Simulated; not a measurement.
# Calculated ¹³⁷Ba NMR of the central transition for BaGaBO3F2

Cell: a Materials Project structure (computed, not necessarily an observed phase), atoms as given.

Space group P6_3/m (No. 176); a = 4.9478, c = 9.8662 Å, γ = 120.00°.

```csv
site,Wyckoff,site symmetry,x,y,z
Ba,2b,-3..,0.0000,0.0000,0.0000
Ga,2c,-6..,0.3333,0.6667,0.2500
B,2d,-6..,0.6667,0.3333,0.2500
O,6h,m..,0.9345,0.6233,0.2500
F,4f,3..,0.3333,0.6667,0.4523
```

One atom of each set is listed.

All values are calculated (DFT, PBE, plane waves and PAW, scalar-relativistic, 420 eV cutoff, Γ-centred 5×5×2 k-points, Fermi–Dirac smearing 0.02 eV), not measured.

¹³⁷Ba has I = 3/2 and Q = 236.0 mb (Pyykkö 2018); at 35.2 T its Larmor frequency is ν₀ = 167.7 MHz (from the bare nuclear moment; shielding lowers the observed one by a per cent or two). Only the quadrupole interaction is simulated: positions count from each site's isotropic chemical shift, and J coupling is left out, as are shift anisotropy and dipolar coupling, which fast spinning averages.

Simulated pattern of one Ba site (fast magic-angle spinning, Gaussian broadening 0.02 kHz):

```csv
offset (kHz),height
-0.4142,0
-0.3979,4
-0.3815,6
-0.3652,6
-0.3488,6
-0.3325,7
-0.3161,7
-0.2998,7
-0.2835,8
-0.2671,16
-0.2508,70
-0.2344,76
-0.2181,55
-0.2017,48
-0.1854,45
-0.1691,43
-0.1527,43
-0.1364,45
-0.1200,48
-0.1037,54
-0.0873,67
-0.0710,100
-0.0547,78
-0.0383,7
```

Problem. Which |C_Q| and η does the pattern imply?

Solution. The pattern spans 0.343 kHz before broadening and its centre of gravity is at -0.160 kHz, which fixes P_Q; the places of the horns and steps fix η. That gives P_Q = 1.04 MHz, |C_Q| = 1.04 MHz and η = 0.00. The sign of C_Q can't be read from the pattern.

An axis of threefold or higher order runs through Ba, so V_zz lies along it and η is zero.

Without spin–orbit coupling (the program notes it for Ba) the gradients can shift by some per cent, and by up to a factor of two, as the program warns.

Cost: the run behind this (16 atoms in its input) took 19 s of wall time on one thread of Arm Neoverse V1. Launch command: `dft run input.yaml --threads 1 --pin off --max-ram 2560MiB --backend cpu --events-out ev --progress --plain --runs-dir out`. The host was shared, so the time is rough. The program was a development build.
